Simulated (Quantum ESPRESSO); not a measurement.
# TaP (I4_1md) in Quantum ESPRESSO: settings compared

The runs below take TaP through band structure, with PBEsol, LDA.

Everything below comes from runs of Quantum ESPRESSO 7.5. Logs are shortened: lines on timing, memory, paths and dates and some standing lists are left out, and cuts for length are marked.

### Step 1. The crystal as given

The structure is tetragonal, space group I4_1md (No. 109). Conventional cell: a = 3.325 Å, b = 3.325 Å, c = 11.401 Å, α = 90.00°, β = 90.00°, γ = 90.00°. Around Ta (site symmetry 2mm) lie 6 P at 2.53 to 2.54 Å. Around P (site symmetry 2mm) lie 6 Ta at 2.53 to 2.54 Å.

The cell is a database's computed one.

### Step 2. Band structure, PBEsol

pw.in reads:

```
&CONTROL
  calculation = 'scf'
  prefix = 'pwscf'
  outdir = './tmp'
  pseudo_dir = './pseudo'
  tprnfor = .true.
  tstress = .true.
  disk_io = 'low'
/
&SYSTEM
  ibrav = 0
  celldm(1) = 8
  nat = 4
  ntyp = 2
  ecutwfc = 56
  ecutrho = 448
  nbnd = 26
  occupations = 'smearing'
  smearing = 'fd'
  degauss = 0.00367493
/
&ELECTRONS
  conv_thr = 8d-10
  electron_maxstep = 120
  mixing_beta = 0.5
/
ATOMIC_SPECIES
Ta   180.9479 ta_pbesol_v1.uspp.F.UPF
P     30.9738 p_pbesol_v1.5.uspp.F.UPF
CELL_PARAMETERS alat
 -0.3927086157875   0.3927086157875   1.3465943928009
  0.3927086157875  -0.3927086157875   1.3465943928009
  0.3927086157875   0.3927086157875  -1.3465943928009
ATOMIC_POSITIONS crystal
Ta     0.7495844200    0.7495844200    0.0000000000
Ta     0.4995844200    0.9995844200    0.5000000000
P      0.1664175700    0.1664175700    0.0000000000
P      0.9164175700    0.4164175700    0.5000000000
K_POINTS automatic
11 11 11 0 0 0
```

bands.in reads:

```
&CONTROL
  calculation = 'bands'
  prefix = 'pwscf'
  outdir = './tmp'
  pseudo_dir = './pseudo'
  disk_io = 'low'
  verbosity = 'high'
/
&SYSTEM
  ibrav = 0
  celldm(1) = 8
  nat = 4
  ntyp = 2
  ecutwfc = 56
  ecutrho = 448
  nbnd = 26
  occupations = 'smearing'
  smearing = 'fd'
  degauss = 0.00367493
/
&ELECTRONS
  conv_thr = 1d-08
  electron_maxstep = 120
  mixing_beta = 0.5
  diago_full_acc = .true.
  startingwfc = 'random'
/
ATOMIC_SPECIES
Ta   180.9479 ta_pbesol_v1.uspp.F.UPF
P     30.9738 p_pbesol_v1.5.uspp.F.UPF
CELL_PARAMETERS alat
 -0.3927086157875   0.3927086157875   1.3465943928009
  0.3927086157875  -0.3927086157875   1.3465943928009
  0.3927086157875   0.3927086157875  -1.3465943928009
ATOMIC_POSITIONS crystal
Ta     0.7495844200    0.7495844200    0.0000000000
Ta     0.4995844200    0.9995844200    0.5000000000
P      0.1664175700    0.1664175700    0.0000000000
P      0.9164175700    0.4164175700    0.5000000000
K_POINTS crystal
60
 0.0000000000  0.0000000000  0.0000000000 1
-0.0555555556  0.0555555556  0.0000000000 1
-0.1111111111  0.1111111111  0.0000000000 1
-0.1666666667  0.1666666667  0.0000000000 1
-0.2222222222  0.2222222222  0.0000000000 1
-0.2777777778  0.2777777778  0.0000000000 1
-0.3333333333  0.3333333333  0.0000000000 1
-0.3888888889  0.3888888889  0.0000000000 1
-0.4444444444  0.4444444444  0.0000000000 1
-0.5000000000  0.5000000000  0.0000000000 1
-0.5000000000  0.5000000000 -0.0425243085 1
-0.4618770257  0.4618770257 -0.0806472828 1
-0.4237540514  0.4237540514 -0.1187702571 1
-0.3856310771  0.3856310771 -0.1568932314 1
-0.3475081028  0.3475081028 -0.1950162057 1
-0.3093851285  0.3093851285 -0.2331391799 1
-0.2712621542  0.2712621542 -0.2712621542 1
-0.2325104179  0.2325104179 -0.2325104179 1
-0.1937586816  0.1937586816 -0.1937586816 1
-0.1550069453  0.1550069453 -0.1550069453 1
-0.1162552090  0.1162552090 -0.1162552090 1
-0.0775034726  0.0775034726 -0.0775034726 1
-0.0387517363  0.0387517363 -0.0387517363 1
 0.0000000000  0.0000000000  0.0000000000 1
 0.1250000000  0.1250000000 -0.1250000000 1
 0.2500000000  0.2500000000 -0.2500000000 1
 0.3750000000  0.3750000000 -0.3750000000 1
 0.5000000000  0.5000000000 -0.5000000000 1
 0.4618770257  0.5381229743 -0.5381229743 1
 0.4237540514  0.5762459486 -0.5762459486 1
 0.3856310771  0.6143689229 -0.6143689229 1
 0.3475081028  0.6524918972 -0.6524918972 1
 0.3093851285  0.6906148715 -0.6906148715 1
 0.2712621542  0.7287378458 -0.7287378458 1
 0.1356310771  0.6143689229 -0.6143689229 1
 0.0000000000  0.5000000000 -0.5000000000 1
-0.0312500000  0.5312500000 -0.4687500000 1
-0.0625000000  0.5625000000 -0.4375000000 1
-0.0937500000  0.5937500000 -0.4062500000 1
-0.1250000000  0.6250000000 -0.3750000000 1
-0.1562500000  0.6562500000 -0.3437500000 1
-0.1875000000  0.6875000000 -0.3125000000 1
-0.2187500000  0.7187500000 -0.2812500000 1
-0.2500000000  0.7500000000 -0.2500000000 1
-0.1037378458  0.8537378458 -0.3750000000 1
 0.0425243085  0.9574756915 -0.5000000000 1
 0.0841130077  0.9158869923 -0.5000000000 1
 0.1257017069  0.8742982931 -0.5000000000 1
 0.1672904062  0.8327095938 -0.5000000000 1
 0.2088791054  0.7911208946 -0.5000000000 1
 0.2504678046  0.7495321954 -0.5000000000 1
 0.2920565039  0.7079434961 -0.5000000000 1
 0.3336452031  0.6663547969 -0.5000000000 1
 0.3752339023  0.6247660977 -0.5000000000 1
 0.4168226015  0.5831773985 -0.5000000000 1
 0.4584113008  0.5415886992 -0.5000000000 1
 0.5000000000  0.5000000000 -0.5000000000 1
-0.5000000000  0.5000000000  0.0000000000 1
-0.3750000000  0.6250000000 -0.1250000000 1
-0.2500000000  0.7500000000 -0.2500000000 1
```

Potentials or basis: GBRV 1.5 PBEsol.

Started as:

```bash
OMP_NUM_THREADS=1 mpirun -n 2 pw.x -nk 2 -in pw.in > pw.out
OMP_NUM_THREADS=1 mpirun -n 2 pw.x -nk 2 -in bands.in > bands.out
```

pw.out:

```text
This program is part of the open-source Quantum ESPRESSO suite
     for quantum simulation of materials; please cite
[... 13 lines left out ...]
     --------------------
     sticks:   dense  smooth     PW     G-vecs:    dense   smooth      PW
     Sum        3405    1703    539                68073    24023    4345

     Using Slab Decomposition

     bravais-lattice index     =            0
     lattice parameter (alat)  =       8.0000  a.u.
     unit-cell volume          =     425.3120 (a.u.)^3
     number of atoms/cell      =            4
     number of atomic types    =            2
     number of electrons       =        36.00
     number of Kohn-Sham states=           26
     kinetic-energy cutoff     =      56.0000  Ry
     charge density cutoff     =     448.0000  Ry
     scf convergence threshold =      8.0E-10
     mixing beta               =       0.5000
     number of iterations used =            8  plain     mixing
     Exchange-correlation= SLA  PW   PSX  PSC
                           (   1   4  10   8   0   0   0)

     celldm(1)=   8.000000  celldm(2)=   0.000000  celldm(3)=   0.000000
     celldm(4)=   0.000000  celldm(5)=   0.000000  celldm(6)=   0.000000

     crystal axes: (cart. coord. in units of alat)
               a(1) = (  -0.392709   0.392709   1.346594 )
               a(2) = (   0.392709  -0.392709   1.346594 )
               a(3) = (   0.392709   0.392709  -1.346594 )

     reciprocal axes: (cart. coord. in units 2 pi/alat)
               b(1) = ( -0.000000  1.273209  0.371307 )
               b(2) = (  1.273209 -0.000000  0.371307 )
               b(3) = (  1.273209  1.273209  0.000000 )

     PseudoPot. # 1 for Ta read from file:
     ta_pbesol_v1.uspp.F.UPF
     Pseudo is Ultrasoft + core correction, Zval = 13.0
     Generated by new atomic code, or converted to UPF format
     Using radial grid of  921 points,  7 beta functions with:
                l(1) =   0
                l(2) =   0
                l(3) =   1
                l(4) =   1
                l(5) =   2
                l(6) =   2
                l(7) =   3
     Q(r) pseudized with  6 coefficients,  rinner =    1.300   1.300   1.300
                                                       1.300   1.300   1.300
                                                       1.300

     PseudoPot. # 2 for P  read from file:
     p_pbesol_v1.5.uspp.F.UPF
     Pseudo is Ultrasoft + core correction, Zval =  5.0
     Generated by new atomic code, or converted to UPF format
     Using radial grid of  903 points,  6 beta functions with:
                l(1) =   0
                l(2) =   0
                l(3) =   1
                l(4) =   1
                l(5) =   2
                l(6) =   2
     Q(r) pseudized with  8 coefficients,  rinner =    1.300   1.300   1.300
                                                       1.300   1.300

     atomic species   valence    mass     pseudopotential
     Ta               13.00   180.94790     Ta( 1.00)
     P                 5.00    30.97380     P ( 1.00)

      8 Sym. Ops. (no inversion) found ( 4 have fractional translation)

   Cartesian axes

     site n.     atom                  positions (alat units)
         1        Ta     tau(   1) = (   0.0000000   0.0000000   2.0187724  )
         2        Ta     tau(   2) = (   0.3927086  -0.0000000   1.3454752  )
         3        P      tau(   3) = (   0.0000000   0.0000000   0.4481939  )
         4        P      tau(   4) = (   0.0000000   0.3927086   1.1214911  )

     number of k points=   126  Fermi-Dirac smearing, width (Ry)=  0.0037

     Number of k-points >= 100: set verbosity='high' to print them.

     Dense  grid:    68073 G-vectors     FFT dimensions: (  80,  80,  80)

     Smooth grid:    24023 G-vectors     FFT dimensions: (  60,  60,  60)

     Initial potential from superposition of free atoms

     starting charge      35.9977, renormalised to      36.0000

     negative rho (up, down):  1.865E-01 0.000E+00
     Starting wfcs are   34 randomized atomic wfcs

     Self-consistent Calculation

     iteration #  1     ecut=    56.00 Ry     beta= 0.50
     Davidson diagonalization with overlap
     ethr =  1.00E-02,  avg # of iterations =  3.0

     Threshold (ethr) on eigenvalues was too large:
     Diagonalizing with lowered threshold

     Davidson diagonalization with overlap
     ethr =  3.02E-04,  avg # of iterations =  3.2

     negative rho (up, down):  1.915E-01 0.000E+00

     total energy              =    -314.73780455 Ry
     estimated scf accuracy    <       0.11832862 Ry

     iteration #  2     ecut=    56.00 Ry     beta= 0.50
     Davidson diagonalization with overlap
     ethr =  3.29E-04,  avg # of iterations =  2.0

     negative rho (up, down):  1.940E-01 0.000E+00

     total energy              =    -314.76441410 Ry
     estimated scf accuracy    <       0.02050587 Ry

     iteration #  3     ecut=    56.00 Ry     beta= 0.50
     Davidson diagonalization with overlap
     ethr =  5.70E-05,  avg # of iterations =  2.3

     negative rho (up, down):  1.971E-01 0.000E+00

     total energy              =    -314.76727455 Ry
     estimated scf accuracy    <       0.00202710 Ry

     iteration #  4     ecut=    56.00 Ry     beta= 0.50
     Davidson diagonalization with overlap
     ethr =  5.63E-06,  avg # of iterations =  4.3

     negative rho (up, down):  1.975E-01 0.000E+00

     total energy              =    -314.76735441 Ry
     estimated scf accuracy    <       0.00011321 Ry

     iteration #  5     ecut=    56.00 Ry     beta= 0.50
     Davidson diagonalization with overlap
     c_bands:  1 eigenvalues not converged
     ethr =  3.14E-07,  avg # of iterations =  5.4

     negative rho (up, down):  1.976E-01 0.000E+00

     total energy              =    -314.76742971 Ry
     estimated scf accuracy    <       0.00000347 Ry

     iteration #  6     ecut=    56.00 Ry     beta= 0.50
     Davidson diagonalization with overlap
     ethr =  9.63E-09,  avg # of iterations =  3.0

     negative rho (up, down):  1.976E-01 0.000E+00

     total energy              =    -314.76743082 Ry
     estimated scf accuracy    <       0.00000019 Ry

     iteration #  7     ecut=    56.00 Ry     beta= 0.50
     Davidson diagonalization with overlap
     ethr =  5.25E-10,  avg # of iterations =  4.2

     negative rho (up, down):  1.976E-01 0.000E+00

     total energy              =    -314.76743089 Ry
     estimated scf accuracy    <       0.00000009 Ry

     iteration #  8     ecut=    56.00 Ry     beta= 0.50
     Davidson diagonalization with overlap
     ethr =  2.36E-10,  avg # of iterations =  2.0

     negative rho (up, down):  1.976E-01 0.000E+00

     total energy              =    -314.76743092 Ry
     estimated scf accuracy    <          6.7E-09 Ry

     iteration #  9     ecut=    56.00 Ry     beta= 0.50
     Davidson diagonalization with overlap
     ethr =  1.87E-11,  avg # of iterations =  3.8

     negative rho (up, down):  1.976E-01 0.000E+00

     End of self-consistent calculation

     Number of k-points >= 100: set verbosity='high' to print the bands.

     the Fermi energy is    15.8379 ev

!    total energy              =    -314.76743092 Ry
     estimated scf accuracy    <          2.2E-11 Ry
     smearing contrib. (-TS)   =      -0.00029796 Ry
     internal energy E=F+TS    =    -314.76713296 Ry

     The total energy is F=E-TS. E is the sum of the following terms:
     one-electron contribution =     -38.75190297 Ry
     hartree contribution      =      37.01064089 Ry
     xc contribution           =     -96.11873295 Ry
     ewald contribution        =    -216.90713793 Ry

     convergence has been achieved in   9 iterations

     negative rho (up, down):  1.976E-01 0.000E+00

     Forces acting on atoms (cartesian axes, Ry/au):

     atom    1 type  1   force =     0.00000000    0.00000000   -0.00051895
     atom    2 type  1   force =     0.00000000    0.00000000   -0.00051895
     atom    3 type  2   force =    -0.00000000   -0.00000000    0.00051895
     atom    4 type  2   force =     0.00000000   -0.00000000    0.00051895

     Total force =     0.001038     Total SCF correction =     0.000001

     Computing stress (Cartesian axis) and pressure

     negative rho (up, down):  1.976E-01 0.000E+00
          total   stress  (Ry/bohr**3)                   (kbar)     P=      -41.71
  -0.00027142   0.00000000  -0.00000000          -39.93        0.00       -0.00
   0.00000000  -0.00027142  -0.00000000            0.00      -39.93       -0.00
   0.00000000   0.00000000  -0.00030774            0.00        0.00      -45.27

=------------------------------------------------------------------------------=
   JOB DONE.
=------------------------------------------------------------------------------=
```

Wall time 3.9 min (2 MPI ranks of Intel Xeon 6975P-C (Granite Rapids), shared host); peak memory 0.76 GiB.

Results:

```yaml
Free_energy: -4282.6291 eV
Pressure: -4.2 GPa
Largest_force: 0.013 eV/Å
Band_gap_on_the_k_mesh: none (metal or under the smearing width)
```

Forces in eV/Å, atoms in the order of the input:
```
Ta   0.000  0.000 -0.013
Ta   0.000  0.000 -0.013
P    0.000  0.000  0.013
P    0.000  0.000  0.013
```

Stress tensor (GPa, compression positive):
```
-3.99  0.00  0.00
 0.00 -3.99  0.00
 0.00  0.00 -4.53
```

Levels at the corners of the path, in eV from the Fermi level:
```csv
point,band 15,band 16,band 17,band 18,band 19,band 20,band 21,band 22
Γ,-2.49,-1.97,-1.59,-1.59,1.07,2.02,2.58,3.20
X,-3.23,-3.23,-0.99,-0.99,3.48,3.48,3.65,3.65
Y,-3.21,-3.21,-1.02,-1.02,3.22,3.22,3.55,3.55
S,-2.54,-2.49,-1.84,-0.12,0.08,1.96,2.51,3.01
Γ,-2.49,-1.97,-1.59,-1.59,1.07,2.02,2.58,3.20
Z,-2.96,-2.96,-0.86,-0.86,1.51,1.51,2.80,2.80
S1,-2.54,-2.49,-1.84,-0.12,0.08,1.96,2.51,3.01
N,-2.51,-2.37,-1.73,-0.26,0.15,1.53,2.56,3.05
P,-3.26,-3.26,-0.98,-0.98,3.49,3.49,3.66,3.66
Y1,-3.21,-3.21,-1.02,-1.02,3.22,3.22,3.55,3.55
Z,-2.96,-2.96,-0.86,-0.86,1.51,1.51,2.80,2.80
X,-3.23,-3.23,-0.99,-0.99,3.48,3.48,3.65,3.65
P,-3.26,-3.26,-0.98,-0.98,3.49,3.49,3.66,3.66
```

Caveat: spin-orbit coupling is left out, which moves the levels of the heavy elements.

(Continued in part 2 of 2.)
